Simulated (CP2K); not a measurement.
Al2O3:

```
Al O
1.0
     2.88432    0.00000    0.00000
     0.00000    4.99580    0.00000
    -1.44216   -2.49790    9.33675
Al O
4 6
Direct
  0.96652 0.91737 0.83761
  0.46652 0.41737 0.83761
  0.61652 0.56736 0.13759
  0.11652 0.06736 0.13759
  0.86116 0.22726 0.78595
  0.36116 0.72726 0.78595
  0.47232 0.17176 0.00827
  0.97232 0.67176 0.00827
  0.58348 0.94958 0.23058
  0.08348 0.44958 0.23058
```

The cell comes from a database or a generator and needn't be the stable form of this composition.

The cell isn't the ideal one: atoms moved 0.3 Å in one direction.

Program: CP2K 2026.2. Alike in all runs: task atomic charges; level PBE; no spin polarisation; cell atoms moved 0.3 Å in one direction; k mesh 7 × 4 × 3; smearing fermi-dirac 0.05 eV. Hardware: 1 thread of Arm Neoverse V1, with other jobs on the host.

Question: Order these runs on this cell by their wall time, lowest first.
A. potentials or basis POTENTIAL_UZH Al GTH-PBE-q3, O GTH-PBE-q6; TZV2P-MOLOPT-PBE-GTH basis; ADDED_MOS [26]
B. potentials or basis GTH_POTENTIALS Al GTH-PBE-q3, O GTH-PBE-q6; TZVP-MOLOPT-SR-GTH, TZVP-MOLOPT-GTH basis; ADDED_MOS [26]
C. potentials or basis GTH_POTENTIALS Al GTH-PBE-q3, O GTH-PBE-q6; SZV-MOLOPT-SR-GTH basis; ADDED_MOS [16]
D. potentials or basis POTENTIAL_UZH Al GTH-PBE-q3, O GTH-PBE-q6; ccGRB-D basis; ADDED_MOS [26]

Answer: C (30 s), D (75 s), B (170 s), A (360 s).
